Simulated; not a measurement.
The calculation used DFT, PBE, all-electron PAW with datasets made for the crystal, scalar-relativistic.

Each compound is held at the geometry listed; prototypes and MP cells needn't be known phases (conventional cell, sites, settings):

ZnO: P6_3mc, a = 3.25 Å, b = 3.25 Å, c = 5.20 Å, α = 90.00°, β = 90.00°, γ = 120.00°; Zn 2b (0.333 0.667 0.000), O 2b (0.333 0.667 0.382); COD 9004178, measured; 8×8×5 k mesh, smearing 0.01 eV, no spin
ZnF2: P4_2/mnm, a = 4.70 Å, b = 4.70 Å, c = 3.13 Å, α = 90.00°, β = 90.00°, γ = 90.00°; Zn 2a (0.000 0.000 0.000), F 4f (0.303 0.303 0.000); COD 2103615, measured; 4×4×6 k mesh, smearing 0.01 eV, no spin
ZnS: P6_3mc, a = 3.85 Å, b = 3.85 Å, c = 6.31 Å, α = 90.00°, β = 90.00°, γ = 120.00°; Zn 2b (0.333 0.667 0.001), S 2b (0.333 0.667 0.375); wurtzite type, relaxed by us; 12×12×7 k mesh, smearing 0.03 eV, no spin
ZnSe: P6_3mc, a = 4.05 Å, b = 4.05 Å, c = 6.65 Å, α = 90.00°, β = 90.00°, γ = 120.00°; Zn 2b (0.333 0.667 0.001), Se 2b (0.333 0.667 0.375); wurtzite type, relaxed by us; 12×12×6 k mesh, smearing 0.05 eV, no spin

Small gradients in metals are mesh-sensitive.

The table gives Vzz at Zn.

| compound | Vzz | site symmetry |
| --- | --- | --- |
| ZnO (P6_3mc) | ? | 3m. |
| ZnF2 (P4_2/mnm) | ? | m.mm |
| ZnS (P6_3mc) | 0.06×10²¹ V/m² | 3m. |
| ZnSe (P6_3mc) | 0.07×10²¹ V/m² | 3m. |

(1) Give the missing entry: row "ZnF2 (P4_2/mnm)", column "Vzz".

(2) Fill in "Vzz" for the row "ZnO (P6_3mc)".

Answers

(1) 2.13×10²¹ V/m².

(2) 0.76×10²¹ V/m².

Time and hardware: 4 timed runs behind this (inputs of 4 to 6 atoms) took 27 to 72 s of wall time each, on 1 to 2 threads of Arm Neoverse V1 (where recorded). Launch command of the longest: `dft run input.yaml --threads 1 --pin off --max-ram 3072MiB --backend cpu --events-out ev --progress --plain --runs-dir out`. Some hosts were shared with other jobs. The program was a development build.
